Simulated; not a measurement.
# GeS: consecutive steps of a trajectory

Method: DFT PBE, scalar-relativistic, plane waves, PAW. Cutoff 420 eV, shifted (0.5, 0.5, 0.0 steps) 2×2×1 k-points, Fermi–Dirac smearing of 0.26 eV. The mesh is coarse. No spin polarisation.

32 atoms, starting at 1.06 times the perfect crystal's volume (space group Pnma); Langevin thermostat at 3000 K (friction 0.02 fs⁻¹), fixed cell; 80 steps of 3 fs. The run is short and not equilibrated.

Positions in Å, velocities in 0.01 Å/fs, forces in eV/Å; dE is the potential energy from the first frame shown.

```xyz
32
Lattice="0.0000 -7.4795 4.5377 0.0000 7.4795 4.5377 -10.9919 0.0000 0.0000" Properties=species:S:1:pos:R:3:v100:R:3:forces:R:3 pbc="T T T" time_fs=81.00 dE_eV=0.0000 T_K=2166
Ge  -10.2043   -2.8308    5.0668    0.4781   -0.7717    0.8765    0.5370   -0.9806    0.1762
Ge   -9.4959    1.1269    0.4482    0.4834   -0.5036   -0.2435   -1.5364    0.0300    0.6207
Ge  -10.2015    0.4780    5.2863   -0.3206    0.1271    0.2747    1.1461    1.0831    0.6570
Ge   -9.4841    4.5126    5.0038   -0.1230   -0.2691   -0.6631    0.1121    0.1750    0.4634
Ge   -1.0754   -0.8432    8.4124    0.1559    0.4051   -0.2586   -0.5238   -0.1003   -0.0786
Ge   -1.8469    2.6294    4.2057    0.3117    0.3182    0.5372   -0.1034    0.0306   -0.3004
Ge   -1.8726   -4.8360    4.0660   -1.0348   -0.3490   -0.2558    0.1002    1.8915   -1.0428
Ge   -0.7860   -1.0294    3.9329    0.0345   -0.3289    0.2161   -0.1991   -0.3450   -1.2008
Ge   -7.1745   -1.1548    7.5677    0.1439   -0.6186    0.3838    0.2249   -0.4913    0.2798
Ge   -6.6997    2.3694    2.7140   -0.7130   -0.2280    0.0436   -0.0459   -0.2463    0.8757
Ge   -6.5520   -4.6589    3.8635   -0.0652   -0.7088   -0.5322   -0.2965    2.1140   -2.6685
Ge   -6.8805   -1.1389    3.0105   -0.0190    0.0090   -0.6746   -0.1227   -0.6497    0.0416
Ge   -3.7785   -1.8938    5.7607   -0.2912    0.4596   -1.0342   -0.4910   -0.1061    0.1268
Ge   -4.1311    0.9906    1.4921   -0.8250    0.2749   -0.1357    0.5486   -0.0074   -0.4052
Ge   -3.8354    1.0977    6.3489    0.5335    0.4647    0.0485   -1.9407    0.0169   -0.2398
Ge   -3.7898    5.0022    6.2095   -0.5151   -0.1823    0.5577   -1.5692    0.6863    0.9213
S    -1.6707   -2.2837    6.6062    0.4438    1.6935   -0.4850    0.4492   -0.4938    0.1663
S    -1.7876    2.0886    1.6103   -0.9564    0.6162    0.0626   -0.3993   -1.7264    2.1487
S    -1.6933    1.1316    6.9054    0.3556   -0.3704   -0.4985    1.6393   -0.2877    0.0946
S    -1.7037   -2.7834    2.4400    0.7276   -0.5006    0.2426    1.2043   -0.1250   -0.1087
S    -9.6177   -1.3506    6.8561    0.9144   -0.9188    0.9353   -0.1248    1.0320    0.2770
S    -8.8492    2.7192    2.1209   -0.8183    0.7950   -0.9767   -2.4633    0.9677    0.1571
S    -9.8099    3.1852    6.8175   -0.3458   -0.5460   -0.1337    0.1935   -0.8202    0.0505
S    -9.9018   -0.9120    1.9451   -1.4105    0.4621    0.8065    0.3207    0.0747   -0.6167
S    -3.0185   -0.0731    4.2766    1.1349   -0.8118   -0.8083   -0.1211    0.2594   -0.5289
S    -4.2973   -4.2919    4.1766   -0.9631   -0.2936   -1.4810    1.0094   -0.5647    0.5264
S    -4.0944    3.1955    4.8485   -0.4933   -0.0566    0.5311    0.6418   -1.1769   -0.5527
S    -3.9268    6.4634    4.3944   -2.0960   -1.1647   -0.7982    0.7033    1.1173    0.0705
S    -7.0289    4.5974    4.8579    0.5184    0.9227   -0.1519   -0.7984    0.4996   -1.0262
S    -7.9539    0.4802    4.1864   -0.4327    0.3414    0.1794    0.5853    0.9018    0.5964
S    -7.2407   -6.3781    4.9170    0.1633    0.8731    0.7933    1.4670   -3.0439    0.7816
S    -7.1771   -2.6580    4.9291   -0.3481    0.2580    0.0313   -0.1471    0.2855   -0.2624
32
Lattice="0.0000 -7.4795 4.5377 0.0000 7.4795 4.5377 -10.9919 0.0000 0.0000" Properties=species:S:1:pos:R:3:v100:R:3:forces:R:3 pbc="T T T" time_fs=84.00 dE_eV=0.1059 T_K=2240
Ge  -10.1897   -2.8566    5.0937    0.4982   -0.9455    0.9121    0.6012   -0.8949    0.2371
Ge   -9.4779    1.1097    0.4418    0.7144   -0.6452   -0.1822   -1.7373    0.0354    0.6066
Ge  -10.2119    0.4859    5.2978   -0.3729    0.3980    0.4952    1.1673    0.9974    0.6569
Ge   -9.4878    4.5057    4.9855   -0.1173   -0.1937   -0.5511    0.1401    0.1500    0.6073
Ge   -1.0752   -0.8306    8.4038   -0.1437    0.4354   -0.3144   -0.4956   -0.0869    0.0023
Ge   -1.8454    2.6332    4.2234   -0.2148   -0.0640    0.6435   -0.1417    0.0415   -0.3133
Ge   -1.8990   -4.8473    4.0543   -0.7248   -0.4099   -0.5222    0.1087    1.8005   -0.9690
Ge   -0.7893   -1.0448    3.9395   -0.2460   -0.6980    0.2205   -0.0449   -0.3928   -1.0828
Ge   -7.1712   -1.1690    7.5716    0.0799   -0.3293   -0.1224    0.2980   -0.4258    0.2235
Ge   -6.7274    2.3624    2.7165   -1.1359   -0.2389    0.1208   -0.0310   -0.2578    0.8902
Ge   -6.5529   -4.6800    3.8473    0.0051   -0.6921   -0.5453   -0.5450    2.4263   -2.7568
Ge   -6.8813   -1.1431    2.9907   -0.0346   -0.2894   -0.6454   -0.2441   -0.5152    0.2539
Ge   -3.7926   -1.8849    5.7278   -0.6440    0.1313   -1.1561   -0.3088   -0.0959    0.2297
Ge   -4.1560    0.9976    1.4868   -0.8352    0.1879   -0.2203    0.5539   -0.0942   -0.4572
Ge   -3.8262    1.1085    6.3536    0.0769    0.2525    0.2659   -1.9191   -0.0472   -0.2445
Ge   -3.8056    4.9972    6.2320   -0.5322   -0.1548    0.9417   -1.3435    0.7618    0.8244
S    -1.6539   -2.2340    6.5976    0.6653    1.6112   -0.0918    0.2845   -0.6535    0.0222
S    -1.8159    2.1076    1.6162   -0.9331    0.6588    0.3312   -0.4161   -1.5802    2.0536
S    -1.6735    1.1175    6.8863    0.9608   -0.5619   -0.7743    1.5395   -0.1306    0.1573
S    -1.6802   -2.7972    2.4449    0.8263   -0.4214    0.0824    0.9084   -0.1517   -0.1786
S    -9.5926   -1.3749    6.8826    0.7514   -0.6958    0.8246   -0.2999    1.1036    0.1631
S    -8.8767    2.7419    2.1040   -1.0167    0.7152   -0.1476   -2.4641    0.8789    0.1534
S    -9.8173    3.1696    6.8098   -0.1461   -0.4984   -0.3790    0.2331   -0.7932   -0.0494
S    -9.9391   -0.9003    1.9641   -1.0779    0.3184    0.4586    0.3941    0.0467   -0.7406
S    -2.9865   -0.0959    4.2577    0.9938   -0.7046   -0.4532   -0.2754    0.3955   -0.5658
S    -4.3252   -4.3014    4.1346   -0.8896   -0.3442   -1.3174    1.2618   -0.5778    0.5334
S    -4.1084    3.1920    4.8612   -0.4374   -0.1767    0.3171    0.7310   -1.2122   -0.5515
S    -3.9905    6.4309    4.3655   -2.1451   -1.0057   -1.1263    0.7666    1.1392    0.2333
S    -7.0192    4.6158    4.8512    0.1222    0.2997   -0.2857   -0.9035    0.4278   -0.9396
S    -7.9698    0.4926    4.1957   -0.6221    0.4779    0.4328    0.6845    0.7727    0.4143
S    -7.2325   -6.3578    4.9400    0.3849    0.4737    0.7464    1.5682   -3.2341    1.0145
S    -7.1753   -2.6461    4.9393    0.4706    0.5337    0.6404   -0.0707    0.1667   -0.4281
32
Lattice="0.0000 -7.4795 4.5377 0.0000 7.4795 4.5377 -10.9919 0.0000 0.0000" Properties=species:S:1:pos:R:3:v100:R:3:forces:R:3 pbc="T T T" time_fs=87.00 dE_eV=0.1365 T_K=2063
Ge  -10.1734   -2.8797    5.1179    0.5899   -0.5946    0.7081    0.6633   -0.8037    0.3262
Ge   -9.4584    1.0861    0.4326    0.5824   -0.9276   -0.4332   -1.8984    0.0679    0.6180
Ge  -10.2244    0.4994    5.3121   -0.4610    0.4991    0.4571    1.1671    0.9237    0.6236
Ge   -9.4907    4.5055    4.9675   -0.0774    0.1792   -0.6504    0.1706    0.1231    0.7046
Ge   -1.0807   -0.8219    8.3941   -0.2248    0.1421   -0.3312   -0.4660   -0.0460    0.0983
Ge   -1.8562    2.6332    4.2437   -0.5025    0.0665    0.7056   -0.1108    0.0443   -0.3461
Ge   -1.9120   -4.8598    4.0418   -0.1408   -0.4255   -0.3068    0.1362    1.6999   -0.8306
Ge   -0.7949   -1.0630    3.9448   -0.1259   -0.5162    0.1410    0.1304   -0.4119   -0.9410
Ge   -7.1655   -1.1786    7.5680    0.3004   -0.3044   -0.1203    0.3639   -0.3532    0.1577
Ge   -6.7576    2.3559    2.7238   -0.8773   -0.1927    0.3663   -0.0670   -0.2475    0.8992
Ge   -6.5512   -4.6994    3.8313    0.1024   -0.5974   -0.5254   -0.8037    2.5436   -2.7607
Ge   -6.8831   -1.1550    2.9785   -0.0886   -0.5007   -0.1615   -0.3957   -0.3378    0.4575
Ge   -3.8135   -1.8828    5.6926   -0.7463    0.0091   -1.1839   -0.1511   -0.1011    0.3452
Ge   -4.1811    1.0027    1.4832   -0.8412    0.1523   -0.0216    0.5813   -0.1466   -0.5030
Ge   -3.8288    1.1212    6.3587   -0.2463    0.5933    0.0735   -1.7168   -0.0977   -0.1937
Ge   -3.8204    4.9942    6.2555   -0.4555   -0.0410    0.6184   -1.1653    0.7938    0.6527
S    -1.6431   -2.1860    6.5922    0.0477    1.5783   -0.2796    0.1549   -0.8425   -0.1365
S    -1.8400    2.1342    1.6298   -0.6763    1.1185    0.5682   -0.4636   -1.4457    1.9031
S    -1.6482    1.1037    6.8667    0.7076   -0.3564   -0.5310    1.2407    0.0189    0.1816
S    -1.6566   -2.8071    2.4439    0.7318   -0.2427   -0.1504    0.6450   -0.1908   -0.2319
S    -9.5716   -1.3901    6.9086    0.6367   -0.3209    0.9040   -0.4653    1.1272    0.0370
S    -8.9126    2.7638    2.0953   -1.3733    0.7397   -0.4377   -2.3837    0.7166    0.1032
S    -9.8264    3.1495    6.7912   -0.4585   -0.8391   -0.8658    0.2676   -0.7742   -0.1344
S    -9.9606   -0.8851    1.9813   -0.3496    0.6896    0.6840    0.4742    0.0016   -0.8408
S    -2.9599   -0.1261    4.2481    0.7700   -1.2984   -0.1883   -0.4630    0.5571   -0.6348
S    -4.3436   -4.3134    4.1009   -0.3273   -0.4504   -0.9282    1.4726   -0.5864    0.5357
S    -4.1233    3.1862    4.8655   -0.5566   -0.2071   -0.0296    0.7625   -1.1757   -0.4808
S    -4.0499    6.4042    4.3328   -1.8170   -0.7685   -1.0426    0.8232    1.1315    0.4008
S    -7.0103    4.6299    4.8322    0.4692    0.6365   -0.9775   -0.9898    0.3413   -0.8386
S    -7.9884    0.5093    4.2176   -0.6090    0.6286    1.0163    0.8180    0.6195    0.2039
S    -7.2222   -6.3485    4.9651    0.3050    0.1448    0.9352    1.6796   -3.2329    1.1831
S    -7.1683   -2.6371    4.9583    0.0026    0.0586    0.6244   -0.0111    0.0842   -0.5584
32
Lattice="0.0000 -7.4795 4.5377 0.0000 7.4795 4.5377 -10.9919 0.0000 0.0000" Properties=species:S:1:pos:R:3:v100:R:3:forces:R:3 pbc="T T T" time_fs=90.00 dE_eV=0.1010 T_K=1920
Ge  -10.1562   -2.8923    5.1386    0.5598   -0.2397    0.6714    0.7430   -0.7499    0.4089
Ge   -9.4484    1.0636    0.4183    0.0806   -0.5706   -0.5194   -1.8966    0.1000    0.6390
Ge  -10.2412    0.5089    5.3256   -0.6558    0.1347    0.4396    1.1961    0.9154    0.5905
Ge   -9.4925    4.5126    4.9504   -0.0439    0.2902   -0.4884    0.1821    0.0538    0.8192
Ge   -1.0846   -0.8199    8.3816   -0.0339   -0.0068   -0.5011   -0.4363   -0.0042    0.1864
Ge   -1.8682    2.6381    4.2613   -0.2986    0.2605    0.4716   -0.0363    0.0409   -0.3877
Ge   -1.9163   -4.8712    4.0296   -0.1490   -0.3302   -0.5001    0.1532    1.6768   -0.5659
Ge   -0.8006   -1.0779    3.9496   -0.2501   -0.4783    0.1799    0.2680   -0.4451   -0.8340
Ge   -7.1577   -1.1890    7.5640    0.2223   -0.3863   -0.1476    0.4460   -0.2251    0.0607
Ge   -6.7829    2.3544    2.7357   -0.8094    0.0951    0.4312   -0.2015   -0.2266    0.8696
Ge   -6.5499   -4.7193    3.8130   -0.0263   -0.7352   -0.6914   -1.0975    2.4578   -2.6752
Ge   -6.8857   -1.1692    2.9699   -0.0852   -0.4422   -0.4099   -0.5505   -0.1771    0.6278
Ge   -3.8343   -1.8835    5.6602   -0.6348   -0.0538   -0.9750   -0.0469   -0.1269    0.4481
Ge   -4.2051    1.0061    1.4777   -0.7578    0.0745   -0.3402    0.6175   -0.1642   -0.5342
Ge   -3.8400    1.1351    6.3609   -0.4906    0.3313    0.0755   -1.4431   -0.1319   -0.1341
Ge   -3.8403    4.9927    6.2735   -0.8608   -0.0572    0.5790   -0.9629    0.7730    0.4988
S    -1.6329   -2.1433    6.5768    0.6300    1.2656   -0.7510    0.0763   -0.9791   -0.2540
S    -1.8592    2.1722    1.6550   -0.6046    1.4234    1.1014   -0.5298   -1.3354    1.6787
S    -1.6251    1.1006    6.8598    0.8175    0.1517    0.0688    0.8743    0.0511    0.0986
S    -1.6337   -2.8129    2.4367    0.7856   -0.1461   -0.3320    0.3734   -0.2311   -0.2677
S    -9.5509   -1.3922    6.9310    0.7340    0.1863    0.5797   -0.6364    1.1006   -0.0649
S    -8.9569    2.7809    2.0886   -1.5745    0.3879   -0.0059   -2.1980    0.5351    0.0814
S    -9.8397    3.1195    6.7718   -0.4305   -1.1581   -0.4332    0.3152   -0.7004   -0.2646
S    -9.9639   -0.8641    1.9973    0.1324    0.7090    0.3740    0.5417   -0.0716   -0.9334
S    -2.9425   -0.1621    4.2422    0.3808   -1.0925   -0.2127   -0.6466    0.7456   -0.6937
S    -4.3591   -4.3346    4.0720   -0.6975   -0.9618   -0.9977    1.6657   -0.5826    0.5417
S    -4.1346    3.1805    4.8592   -0.1934   -0.1695   -0.3864    0.7468   -1.1140   -0.3781
S    -4.0985    6.3834    4.3051   -1.4172   -0.6230   -0.7974    0.8747    1.1212    0.5269
S    -6.9963    4.6454    4.7992    0.4615    0.3885   -1.2145   -1.0764    0.2084   -0.6862
S    -8.0060    0.5243    4.2485   -0.5605    0.3647    1.0320    0.9409    0.5049    0.0076
S    -7.2114   -6.3458    4.9972    0.4210    0.0440    1.2111    1.7031   -3.0734    1.2563
S    -7.1723   -2.6405    4.9738   -0.2691   -0.2815    0.4037    0.0406    0.0540   -0.6667
```

**Question.** What is the next frame? The thermostat's random kicks make it one of many possible.

**Answer.**
```xyz
32
Lattice="0.0000 -7.4795 4.5377 0.0000 7.4795 4.5377 -10.9919 0.0000 0.0000" Properties=species:S:1:pos:R:3:v100:R:3:forces:R:3 pbc="T T T" time_fs=93.00 dE_eV=0.0146 T_K=1817
Ge  -10.1351   -2.8954    5.1566    0.8438    0.0324    0.5309    0.8117   -0.7312    0.4530
Ge   -9.4505    1.0490    0.4026   -0.2112   -0.4008   -0.5246   -1.6558    0.0999    0.6725
Ge  -10.2542    0.5147    5.3411   -0.2109    0.2516    0.5969    1.2479    0.9409    0.5476
Ge   -9.4926    4.5253    4.9363    0.0356    0.5600   -0.4472    0.1400   -0.0570    0.9438
Ge   -1.0868   -0.8197    8.3700   -0.1113    0.0238   -0.2679   -0.4226    0.0410    0.2544
Ge   -1.8737    2.6415    4.2698   -0.0694   -0.0361    0.0960    0.0522    0.0248   -0.4286
Ge   -1.9195   -4.8827    4.0131   -0.0658   -0.4392   -0.5938    0.1428    1.8017   -0.1553
Ge   -0.8064   -1.0922    3.9529   -0.1385   -0.4772    0.0415    0.3508   -0.4644   -0.7497
Ge   -7.1499   -1.2021    7.5616    0.2950   -0.4849   -0.0170    0.5699   -0.0260   -0.0970
Ge   -6.8052    2.3593    2.7448   -0.6800    0.2294    0.1738   -0.3046   -0.2149    0.8332
Ge   -6.5549   -4.7380    3.7936   -0.3078   -0.5150   -0.5971   -1.3349    2.3343   -2.5614
Ge   -6.8844   -1.1828    2.9591    0.1696   -0.4575   -0.3044   -0.6870   -0.0464    0.7786
Ge   -3.8520   -1.8843    5.6337   -0.5456   -0.0008   -0.7941    0.0325   -0.1574    0.5214
Ge   -4.2238    1.0091    1.4656   -0.4860    0.1214   -0.4690    0.6311   -0.1554   -0.5469
Ge   -3.8535    1.1481    6.3598   -0.4071    0.5358   -0.1440   -1.1959   -0.1386   -0.0948
Ge   -3.8697    4.9938    6.2910   -1.0947    0.1260    0.5857   -0.7387    0.7088    0.3396
S    -1.6190   -2.1062    6.5595    0.2971    1.2044   -0.4078    0.0305   -1.0333   -0.3428
S    -1.8811    2.2196    1.6879   -0.8585    1.7378    1.0765   -0.5802   -1.2469    1.4051
S    -1.6046    1.1169    6.8635    0.5325    0.9286    0.1688    0.5537   -0.1151   -0.1237
S    -1.6174   -2.8149    2.4253    0.2889    0.0143   -0.4269    0.1147   -0.2676   -0.2669
S    -9.5188   -1.3899    6.9475    1.4008   -0.0374    0.5203   -0.8497    1.0555   -0.1332
S    -9.0007    2.7903    2.0859   -1.3364    0.2362   -0.1741   -2.0377    0.3903    0.0597
S    -9.8536    3.0848    6.7642   -0.4905   -1.1475   -0.0851    0.3737   -0.5943   -0.4116
S    -9.9597   -0.8548    2.0071    0.1506   -0.0870    0.2766    0.6065   -0.1015   -1.0061
S    -2.9366   -0.1892    4.2343    0.0086   -0.7085   -0.3157   -0.7630    0.8883   -0.7174
S    -4.3731   -4.3627    4.0455   -0.2265   -0.9126   -0.7715    1.8098   -0.5806    0.5396
S    -4.1337    3.1775    4.8458    0.2510   -0.0311   -0.4992    0.6777   -1.0342   -0.2487
S    -4.1396    6.3690    4.2824   -1.3202   -0.3393   -0.7163    0.9323    1.1007    0.6273
S    -6.9895    4.6604    4.7575   -0.0106    0.6001   -1.5579   -1.1074    0.0218   -0.4573
S    -8.0140    0.5406    4.2791    0.0287    0.7176    1.0054    1.0116    0.4085   -0.1607
S    -7.1936   -6.3431    5.0319    0.7542    0.1391    1.1010    1.5111   -2.8961    1.2821
S    -7.1672   -2.6465    4.9897    0.6134   -0.1210    0.6536    0.0768    0.0442   -0.7560
```

Cost: 1 run of about 83 core-minutes (earlier runs that led there not counted), on Intel Xeon Processor @ 2.50GHz (Skylake/Cascade Lake) (shared hosts).